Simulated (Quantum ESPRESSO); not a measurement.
# IrRu (R-3m) in Quantum ESPRESSO: phonons with LDA

Aim: the phonons of IrRu with LDA.

Everything below comes from runs of Quantum ESPRESSO 7.5. Logs are shortened: lines on timing, memory, paths and dates and some standing lists are left out, and cuts for length are marked.

### Step 1. Starting point

It takes space group R-3m (No. 166, trigonal). Conventional cell: a = 2.696 Å, b = 2.696 Å, c = 13.277 Å, α = 90.00°, β = 90.00°, γ = 120.00°. Ir (site symmetry -3m) has 6 Ir at 2.70 Å and 6 Ru at 2.71 Å as nearest neighbours. Ru (site symmetry -3m) is surrounded by 6 Ru at 2.70 Å and 6 Ir at 2.71 Å.

The cell comes from a database or a generator and needn't be the stable form of this composition.

### Step 2. Phonons, LDA

pw.in reads:

```
&CONTROL
  calculation = 'scf'
  prefix = 'pwscf'
  outdir = './tmp'
  pseudo_dir = './pseudo'
  tprnfor = .true.
  tstress = .true.
  disk_io = 'low'
/
&SYSTEM
  ibrav = 0
  celldm(1) = 8
  nat = 2
  ntyp = 2
  ecutwfc = 45
  ecutrho = 360
  nbnd = 23
  occupations = 'smearing'
  smearing = 'gaussian'
  degauss = 0.01469973
/
&ELECTRONS
  conv_thr = 4d-10
  electron_maxstep = 120
  mixing_beta = 0.5
/
ATOMIC_SPECIES
Ir   192.2170 ir_lda_v1.2.uspp.F.UPF
Ru   101.0700 ru_lda_v1.2.uspp.F.UPF
CELL_PARAMETERS alat
  0.3184526091929   0.1838586996386   1.0454396323936
 -0.3184526091929   0.1838586996386   1.0454396323936
  0.0000000000000  -0.3677173992772   1.0454396323936
ATOMIC_POSITIONS crystal
Ir     0.0000000000    0.0000000000    0.0000000000
Ru     0.5000000000    0.5000000000    0.5000000000
K_POINTS automatic
11 11 11 0 0 0
```

relax.in reads:

```
&CONTROL
  calculation = 'vc-relax'
  prefix = 'pwscf'
  outdir = './tmp'
  pseudo_dir = './pseudo'
  tprnfor = .true.
  tstress = .true.
  disk_io = 'low'
  nstep = 40
  forc_conv_thr = 0.0001
  etot_conv_thr = 1d-06
/
&SYSTEM
  ibrav = 0
  celldm(1) = 8
  nat = 2
  ntyp = 2
  ecutwfc = 45
  ecutrho = 360
  nbnd = 23
  occupations = 'smearing'
  smearing = 'gaussian'
  degauss = 0.01469973
/
&ELECTRONS
  conv_thr = 4d-10
  electron_maxstep = 120
  mixing_beta = 0.5
/
&IONS
  ion_dynamics = 'bfgs'
/
&CELL
  cell_dynamics = 'bfgs'
  press = 0
  press_conv_thr = 0.2
/
ATOMIC_SPECIES
Ir   192.2170 ir_lda_v1.2.uspp.F.UPF
Ru   101.0700 ru_lda_v1.2.uspp.F.UPF
CELL_PARAMETERS alat
  0.3184526091903   0.1838586996401   1.0454396323936
 -0.3184526091903   0.1838586996401   1.0454396323936
  0.0000000000000  -0.3677173992803   1.0454396323936
ATOMIC_POSITIONS crystal
Ir     0.0000000000    0.0000000000    0.0000000000
Ru     0.5000000000    0.5000000000    0.5000000000
K_POINTS automatic
11 11 11 0 0 0
```

scf2.in reads:

```
&CONTROL
  calculation = 'scf'
  prefix = 'pwscf'
  outdir = './tmp'
  pseudo_dir = './pseudo'
  tprnfor = .true.
  tstress = .true.
  disk_io = 'low'
/
&SYSTEM
  ibrav = 0
  celldm(1) = 8
  nat = 2
  ntyp = 2
  ecutwfc = 45
  ecutrho = 360
  nbnd = 23
  occupations = 'smearing'
  smearing = 'gaussian'
  degauss = 0.01469973
/
&ELECTRONS
  conv_thr = 1d-13
  electron_maxstep = 120
  mixing_beta = 0.5
  startingpot = 'file'
  startingwfc = 'file'
/
ATOMIC_SPECIES
Ir   192.2170 ir_lda_v1.2.uspp.F.UPF
Ru   101.0700 ru_lda_v1.2.uspp.F.UPF
CELL_PARAMETERS alat
  0.3154305804771   0.1821139305530   1.0307143059532
 -0.3154305804771   0.1821139305530   1.0307143059532
  0.0000000000000  -0.3642278610943   1.0307143059553
ATOMIC_POSITIONS crystal
Ir     0.0000000000    0.0000000000    0.0000000000
Ru     0.5000000000    0.5000000000    0.5000000000
K_POINTS automatic
11 11 11 0 0 0
```

ph.in reads:

```
phonons of IrRu
&INPUTPH
  prefix = 'pwscf'
  outdir = './tmp'
  tr2_ph = 1d-18
  fildyn = 'dyn'
  niter_ph = 90
  alpha_mix(1) = 0.4
/
0.0000000000 0.0000000000 0.0000000000
```

dynmat.in reads:

```
&INPUT
  fildyn = 'dyn'
  asr = 'crystal'
  filout = 'dynmat.disp'
  fileig = 'dynmat.eig'
/
```

Potentials or basis: GBRV 1.5 LDA.

On the command line:

```console
$ OMP_NUM_THREADS=1 pw.x -in pw.in > pw.out
$ OMP_NUM_THREADS=1 pw.x -in relax.in > relax.out
$ OMP_NUM_THREADS=1 pw.x -in scf2.in > scf2.out
$ OMP_NUM_THREADS=1 ph.x -in ph.in > ph.out
$ OMP_NUM_THREADS=1 dynmat.x -in dynmat.in > dynmat.out
```

pw.out:

```text
This program is part of the open-source Quantum ESPRESSO suite
     for quantum simulation of materials; please cite
[... 9 lines left out ...]
     --------------------
     sticks:   dense  smooth     PW     G-vecs:    dense   smooth      PW
     Sum        1245     615    227                21723     7667    1677

     Using Slab Decomposition

     bravais-lattice index     =            0
     lattice parameter (alat)  =       8.0000  a.u.
     unit-cell volume          =     188.0395 (a.u.)^3
     number of atoms/cell      =            2
     number of atomic types    =            2
     number of electrons       =        31.00
     number of Kohn-Sham states=           23
     kinetic-energy cutoff     =      45.0000  Ry
     charge density cutoff     =     360.0000  Ry
     scf convergence threshold =      4.0E-10
     mixing beta               =       0.5000
     number of iterations used =            8  plain     mixing
     Exchange-correlation= SLA  PZ   NOGX NOGC
                           (   1   1   0   0   0   0   0)

     celldm(1)=   8.000000  celldm(2)=   0.000000  celldm(3)=   0.000000
     celldm(4)=   0.000000  celldm(5)=   0.000000  celldm(6)=   0.000000

     crystal axes: (cart. coord. in units of alat)
               a(1) = (   0.318453   0.183859   1.045440 )
               a(2) = (  -0.318453   0.183859   1.045440 )
               a(3) = (   0.000000  -0.367717   1.045440 )

     reciprocal axes: (cart. coord. in units 2 pi/alat)
               b(1) = (  1.570092  0.906493  0.318845 )
               b(2) = ( -1.570092  0.906493  0.318845 )
               b(3) = (  0.000000 -1.812986  0.318845 )

     PseudoPot. # 1 for Ir read from file:
     ir_lda_v1.2.uspp.F.UPF
     Pseudo is Ultrasoft + core correction, Zval = 15.0
     Generated by new atomic code, or converted to UPF format
     Using radial grid of  983 points,  7 beta functions with:
                l(1) =   0
                l(2) =   0
                l(3) =   1
                l(4) =   1
                l(5) =   1
                l(6) =   2
                l(7) =   2
     Q(r) pseudized with  8 coefficients,  rinner =    1.400   1.400   1.400
                                                       1.400   1.400

     PseudoPot. # 2 for Ru read from file:
     ru_lda_v1.2.uspp.F.UPF
     Pseudo is Ultrasoft + core correction, Zval = 16.0
     Generated by new atomic code, or converted to UPF format
     Using radial grid of  967 points,  6 beta functions with:
                l(1) =   0
                l(2) =   0
                l(3) =   1
                l(4) =   1
                l(5) =   2
                l(6) =   2
     Q(r) pseudized with  8 coefficients,  rinner =    1.300   1.300   1.300
                                                       1.300   1.300

     atomic species   valence    mass     pseudopotential
     Ir               15.00   192.21700     Ir( 1.00)
     Ru               16.00   101.07000     Ru( 1.00)

     12 Sym. Ops., with inversion, found

   Cartesian axes

     site n.     atom                  positions (alat units)
         1        Ir     tau(   1) = (   0.0000000   0.0000000   0.0000000  )
         2        Ru     tau(   2) = (   0.0000000   0.0000000   1.5681594  )

     number of k points=   146  Gaussian smearing, width (Ry)=  0.0147

     Number of k-points >= 100: set verbosity='high' to print them.

     Dense  grid:    21723 G-vectors     FFT dimensions: (  54,  54,  54)

     Smooth grid:     7667 G-vectors     FFT dimensions: (  40,  40,  40)

     Initial potential from superposition of free atoms

     starting charge      29.5000, renormalised to      31.0000

     negative rho (up, down):  4.409E-01 0.000E+00
     Starting wfcs are   25 randomized atomic wfcs

     Self-consistent Calculation

     iteration #  1     ecut=    45.00 Ry     beta= 0.50
     Davidson diagonalization with overlap
     ethr =  1.00E-02,  avg # of iterations =  4.6

     negative rho (up, down):  3.640E-01 0.000E+00

     total energy              =    -374.51618871 Ry
     estimated scf accuracy    <       4.17929599 Ry

     iteration #  2     ecut=    45.00 Ry     beta= 0.50
     Davidson diagonalization with overlap
     ethr =  1.00E-02,  avg # of iterations =  2.5

     negative rho (up, down):  3.799E-01 0.000E+00

     total energy              =    -374.61174652 Ry
     estimated scf accuracy    <      15.45515563 Ry

     iteration #  3     ecut=    45.00 Ry     beta= 0.50
     Davidson diagonalization with overlap
     ethr =  1.00E-02,  avg # of iterations =  2.0

     negative rho (up, down):  3.753E-01 0.000E+00

     total energy              =    -376.30167288 Ry
     estimated scf accuracy    <       0.12414383 Ry

     iteration #  4     ecut=    45.00 Ry     beta= 0.50
     Davidson diagonalization with overlap
     ethr =  4.00E-04,  avg # of iterations =  3.0

     negative rho (up, down):  3.772E-01 0.000E+00

     total energy              =    -376.31638843 Ry
     estimated scf accuracy    <       0.06221791 Ry

     iteration #  5     ecut=    45.00 Ry     beta= 0.50
     Davidson diagonalization with overlap
     ethr =  2.01E-04,  avg # of iterations =  3.3

     negative rho (up, down):  3.762E-01 0.000E+00

     total energy              =    -376.32306253 Ry
     estimated scf accuracy    <       0.01096743 Ry

     iteration #  6     ecut=    45.00 Ry     beta= 0.50
     Davidson diagonalization with overlap
     ethr =  3.54E-05,  avg # of iterations =  3.3

     negative rho (up, down):  3.764E-01 0.000E+00

     total energy              =    -376.32442248 Ry
     estimated scf accuracy    <       0.00173523 Ry

     iteration #  7     ecut=    45.00 Ry     beta= 0.50
     Davidson diagonalization with overlap
     ethr =  5.60E-06,  avg # of iterations =  3.3

     negative rho (up, down):  3.765E-01 0.000E+00

     total energy              =    -376.32451393 Ry
     estimated scf accuracy    <       0.00004369 Ry

     iteration #  8     ecut=    45.00 Ry     beta= 0.50
     Davidson diagonalization with overlap
     ethr =  1.41E-07,  avg # of iterations =  2.0

     negative rho (up, down):  3.765E-01 0.000E+00

     total energy              =    -376.32451664 Ry
     estimated scf accuracy    <       0.00000302 Ry

     iteration #  9     ecut=    45.00 Ry     beta= 0.50
     Davidson diagonalization with overlap
     ethr =  9.75E-09,  avg # of iterations =  2.3

     negative rho (up, down):  3.764E-01 0.000E+00

     total energy              =    -376.32451729 Ry
     estimated scf accuracy    <       0.00000088 Ry

     iteration # 10     ecut=    45.00 Ry     beta= 0.50
     Davidson diagonalization with overlap
     ethr =  2.83E-09,  avg # of iterations =  1.1

     negative rho (up, down):  3.764E-01 0.000E+00

     total energy              =    -376.32451729 Ry
     estimated scf accuracy    <       0.00000017 Ry

     iteration # 11     ecut=    45.00 Ry     beta= 0.50
     Davidson diagonalization with overlap
     ethr =  5.54E-10,  avg # of iterations =  1.4

     negative rho (up, down):  3.764E-01 0.000E+00

     total energy              =    -376.32451731 Ry
     estimated scf accuracy    <       0.00000002 Ry

     iteration # 12     ecut=    45.00 Ry     beta= 0.50
     Davidson diagonalization with overlap
     ethr =  8.05E-11,  avg # of iterations =  1.5

     negative rho (up, down):  3.764E-01 0.000E+00

     End of self-consistent calculation

     Number of k-points >= 100: set verbosity='high' to print the bands.

     the Fermi energy is    23.8224 ev

!    total energy              =    -376.32451732 Ry
     estimated scf accuracy    <          1.6E-11 Ry
     smearing contrib. (-TS)   =      -0.00261752 Ry
     internal energy E=F+TS    =    -376.32189980 Ry

     The total energy is F=E-TS. E is the sum of the following terms:
     one-electron contribution =     -41.20316160 Ry
     hartree contribution      =      46.24283280 Ry
     xc contribution           =     -76.03674332 Ry
     ewald contribution        =    -305.32482768 Ry

     convergence has been achieved in  12 iterations

     negative rho (up, down):  3.764E-01 0.000E+00

     Forces acting on atoms (cartesian axes, Ry/au):

     atom    1 type  1   force =     0.00000000    0.00000000    0.00000000
     atom    2 type  2   force =     0.00000000    0.00000000    0.00000000

     Total force =     0.000000     Total SCF correction =     0.000000

     Computing stress (Cartesian axis) and pressure

     negative rho (up, down):  3.764E-01 0.000E+00
          total   stress  (Ry/bohr**3)                   (kbar)     P=     -118.28
  -0.00074897  -0.00000000  -0.00000000         -110.18       -0.00       -0.00
  -0.00000000  -0.00074897  -0.00000000           -0.00     -110.18       -0.00
  -0.00000000  -0.00000000  -0.00091424           -0.00       -0.00     -134.49

=------------------------------------------------------------------------------=
   JOB DONE.
=------------------------------------------------------------------------------=
```

Wall time 39 min (1 thread of Intel Xeon Platinum 8488C (Sapphire Rapids), shared host); peak memory 0.19 GiB.

Results:

```
Free energy                            : -5120.1904 eV
Relaxed volume                         : 13.48 Å³/atom
Relaxed cell                           : a = 4.628 Å, b = 4.628 Å, c = 4.628 Å, α = 33.54°, β = 33.54°, γ = 33.54°
Space group after relaxing (to 0.05 Å) : R-3m (No. 166)
Pressure after relaxing                : 0.0 GPa
Band gap on the k mesh                 : none (metal or under the smearing width)
Highest phonon frequency at Γ          : 210 cm⁻¹
```

Step by step:
```
step  energy change (eV)  largest force (eV/Å)  pressure (GPa)  volume (Å³)
   1              0.0000                0.0000          -11.83        27.86
   2             -0.0094                0.0000           11.43        26.22
   3             -0.0351                0.0000           -0.68        27.00
   4             -0.0352                0.0000           -0.04        26.96
   5             -0.0352                0.0000            0.01        26.95
```

Final structure:
```
CELL_PARAMETERS angstrom
1.33535 0.77096 4.36344
-1.33535 0.77096 4.36344
0.00000 -1.54193 4.36344
ATOMIC_POSITIONS crystal
Ir 0.00000 0.00000 0.00000
Ru 0.50000 0.50000 0.50000
```

Phonon frequencies in cm⁻¹ (negative: imaginary):
```tsv
q point	frequencies
(0.000, 0.000, 0.000)	-6 -6 -6 128 128 210
```

Optical modes at Γ, degenerate ones joined:
| cm⁻¹ | components | symmetry | active in |
| --- | --- | --- | --- |
| 128 | 2 | Eu | IR |
| 210 | 1 | A2u | IR |

The run has no spin-orbit coupling, so splittings on Ir are missing.
